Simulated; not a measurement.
The system is ZrO2.

```
Zr O
1.0
     0.00000    2.54507    2.54507
     2.54507    0.00000    2.54507
     2.54507    2.54507    0.00000
Zr O
1 2
Cartesian
  0.0000 0.0000 0.0000
  3.8176 3.8176 3.8176
  1.2725 1.2725 1.2725
```

Measurements of this composition are mostly on another form, of space group No. 14.

Below is the output of the program for this cell. Logs are shortened: lines on timing, memory, paths and dates and some standing lists are left out, and cuts for length are marked.

```text
Warning: RAYON_NUM_THREADS=2 ignored (pool sized by the plan → 2); use --threads N
Engine: dft, aarch64-unknown-linux-gnu
Pseudopotentials: kind: paw
Pseudopotential: Zr, paw, valence charge 12, recommended cutoff 420 eV (normal), Zr.paw
Pseudopotential: O, paw, valence charge 6, recommended cutoff 420 eV (normal), O.paw
Functional definition: PBE
  parameter kappa = 0.804
  parameter beta = 0.06672455060314922
  exchange = pbe_x(kappa = kappa, mu = beta*pi^2/3)
  correlation = pbe_c(beta = beta)
Crystal: 3 atoms, lattice volume = 32.971 Å³
Basis set: ecut = 420 eV, 645 PW (Γ), exchange–correlation on 50×50×50 points (8 copies of the dense FFT grid, shifted against one another)
Bands: 16, of which v1, the nominal top of the filled ones, is band 12 counted from 1 (11 counted from 0)
Symmetry: 48 space group operations
k-points: 75 of 729 (irreducible under 8 space group operations, time reversal used)
Non-local potential: Zr, projectors of the file, l = 0: 3, l = 1: 2, l = 2: 2, l = 3: 2
Non-local potential: O, projectors of the file, l = 0: 2, l = 1: 2, l = 2: 1
PAW form: soft (Blöchl's): semilocal exchange-correlation on the pseudo side does not see the compensation charge
PAW one-centre angular grid: Zr, 590 points (default); XC on 64 Gauss nodes
PAW one-centre angular grid: O, 110 points (default); XC on 64 Gauss nodes
Initial density: superposition of atomic densities (neutral atoms: chi_scale 0, normalization atom), corrected by the library's trained network
Initial wavefunctions: pseudopotential atomic-orbital guess
Functional: x = pbe(κ = 0.804, μ = 0.2195149727645171), c = pbe(β = 0.06672455060314922)
SCF iter   1: F=—  HF=-5323.815133 eV  |F-HF|=—  |Δ(HF+E_count)|=         —  Δρ=2.19e-3  dr2=1.05e-3  ethr=1.77e-3  ⟨swp⟩=4.0  Hψ=5276  notcnv=0  defer=150
preconditioner: auto → none  [insulator: Δε(μ)=3.442 eV  Ē_g=17.265 eV  n_scr=14 (ndim 8)  ℏωp=30.3 eV  f_vac=0.022  ε∞_Penn≈4.1]
SCF iter   2: F=—  HF=-5323.814634 eV  |F-HF|=—  |Δ(HF+E_count)|=   5.00e-4  Δρ=1.48e-3  dr2=5.60e-4  ethr=4.38e-6  ⟨swp⟩=2.0  Hψ=2844  notcnv=0  defer=150
SCF iter   3: F=—  HF=-5323.814526 eV  |F-HF|=—  |Δ(HF+E_count)|=   1.08e-4  Δρ=5.77e-4  dr2=1.83e-5  ethr=2.33e-6  ⟨swp⟩=2.0  Hψ=1805  notcnv=0  defer=150
SCF iter   4: F=—  HF=-5323.814577 eV  |F-HF|=—  |Δ(HF+E_count)|=   5.16e-5  Δρ=1.47e-4  dr2=1.28e-6  ethr=7.62e-8  ⟨swp⟩=2.0  Hψ=2055  notcnv=0  defer=52
SCF iter   5: F=—  HF=-5323.814584 eV  |F-HF|=—  |Δ(HF+E_count)|=   6.35e-6  Δρ=1.20e-5  dr2=9.71e-9  ethr=5.35e-9  ⟨swp⟩=2.0  Hψ=2099  notcnv=0  defer=3
SCF iter   6: F=—  HF=-5323.814584 eV  |F-HF|=—  |Δ(HF+E_count)|=   4.13e-8  Δρ=1.55e-6  dr2=4.63e-10  ethr=4.05e-11  ⟨swp⟩=2.0  Hψ=2008  notcnv=0  defer=6
SCF iter   7: F=-5323.814584 eV  HF=-5323.814584 eV  |F-HF|=0.00e0  |Δ(HF+E_count)|=    0.00e0  Δρ=3.70e-7  dr2=1.90e-11  ethr=1.00e-12  ⟨swp⟩=4.7  Hψ=3917  notcnv=0
SCF 1 converged in 7 iterations: F = -5323.814584 eV  dr2 = 1.90e-11
  greatest PAW one-centre occupation: 0.995 electrons in one spin orbital (limit 2), on the Zr atom at site 0 (counted from 0), in its partial waves of l = 0
NSCF: frozen V_eff on 5 k-points
DFPT response loops at Γ: preconditioner auto → none (the input reference at scf.mixing.eps_inf says where Resta's filter doesn't serve); β = 0.50; Broyden in place of MSR1
SCF converged after 7 iterations
Free energy (F): -5323.814584 eV
Harris-Foulkes:  -5323.814584 eV  (|F-HF|=0.00e0)
Internal energy: -5323.814584 eV  (E = F + TS)
E sigma→0 (E₀):  -5323.814584 eV
Fermi energy:    12.100750 eV
--- Per-component energies (eV) ---
  E_band       = -60.862681
  E_kinetic    = 687.985406
  E_local      = -1140.084568  (includes V_loc(G=0)·N_el)
  E_nonlocal   = 171.150706
  E_hartree    = 376.553175
  E_xc         = -312.129417
  E_vxc        = -383.070771  (∫ρ·V_xc dr)
  E_paw        = -3268.848601  (= ΣΔE_a)
  E_vpaw       = -149.954733  (= ΣTr[D̂ρ^β])
  E_aug_tail   = 0.005026  (compensation charges beyond the density's cutoff)
  E_ewald      = -1838.446312
  E_smearing   = -0.000000  (= −TS)
  E_closure    = 0.000000  (closes the sum)
  Σ components = -5323.814584   (vs F -5323.814584, Δ=0.00e0)
--- Band table (eV; the first three rows and the last of 75) ---
  k-point 0: bands = ["-35.9304", "-13.7498", "-13.7498", "-13.7498", "-6.0464", "-3.4860", "6.9206", "6.9206", "6.9206", "11.6181", "11.6181", "11.6181", "15.5105", "15.5105", "18.7310", "21.5136"]
  k-point 1: bands = ["-35.9250", "-13.8393", "-13.7581", "-13.7581", "-5.8722", "-3.6121", "7.0406", "7.0406", "7.2552", "11.3212", "11.3919", "11.3919", "15.7436", "15.7436", "19.1249", "21.0790"]
  k-point 2: bands = ["-35.9111", "-14.0532", "-13.7790", "-13.7790", "-5.4657", "-3.8687", "7.3493", "7.3493", "8.0866", "10.6839", "10.9527", "10.9527", "16.1367", "16.1367", "19.1606", "20.9496"]
  k-point 74: bands = ["-35.8690", "-14.2687", "-14.1591", "-13.9176", "-4.3547", "-4.2633", "7.2979", "7.7084", "9.4982", "9.9138", "10.8817", "11.8040", "16.5210", "16.7154", "18.4216", "18.6234"]
--- Dielectric response (ions clamped): 1 representative field direction + reference, on 75 of 729 k-points (Σ response iterations 7) ---
  k mesh reduced under 8 symmetry operations, with k and −k counted as one. Each operation leaves every solved perturbation unchanged. A smaller set is not considered because the run solves the response to a homogeneous field
  ε∞ (high-frequency dielectric tensor):
        5.793690     0.000000     0.000000
       -0.000000     5.793690     0.000000
        0.000000    -0.000000     5.793690
  Born effective charges Z* (e; rows j = field, columns β = displacement):
    site 0:
         5.74896   -0.00000    0.00000
         0.00000    5.74896    0.00000
         0.00000    0.00000    5.74896
    site 1:
        -2.87448    0.00000   -0.00000
        -0.00000   -2.87448   -0.00000
         0.00000   -0.00000   -2.87448
    site 2:
        -2.87448    0.00000   -0.00000
        -0.00000   -2.87448   -0.00000
         0.00000   -0.00000   -2.87448
  Z* charge neutrality: 1.653e-5 e pre-enforcement
  k-mesh period / interband length: 32.4 Å / 1.35 Å = 24.00 at k = (0.0000, 0.0000, 0.0000), direct gap 3.892 eV — 14 or more, which is no proof of convergence
```

Task: Write the input and the command behind it.

Result: Born charges and dielectric tensor with PBE, no spin polarisation. The files as run (others can give the same):

input.yaml
```yaml
crystal:
  lattice:
    - [0.0, 2.5450727058, 2.5450727058]
    - [2.5450727058, 0.0, 2.5450727058]
    - [2.5450727058, 2.5450727058, 0.0]
  atoms:
    - { symbol: Zr, position: [0.0, 0.0, 0.0] }
    - { symbol: O, position: [0.75, 0.75, 0.75] }
    - { symbol: O, position: [0.25, 0.25, 0.25] }
hamiltonian:
  xc: pbe
  pseudopotentials: { kind: paw }
kpoints:
  mp_grid: { grid: [9, 9, 9] }
scf:
  occupations: { method: fixed }
output:
  eigenvalues: true
dielectric:
  method: response
```

Potentials or basis: built-in PAW.
Run with:
```bash
$ dft run input.yaml --threads 2 --pin off --max-ram 5632MiB --backend cpu --events-out ev --progress --plain --runs-dir out
```

Caveat: odd divisions of the mesh miss points on the zone boundary, where band edges often lie, so the gap on the mesh can be too wide.

The run behind this (3 atoms in its input) took 7.2 s of wall time on 2 threads of Arm Neoverse V1, with a peak memory of 0.4 GiB. The host was shared, and the program was a development build.
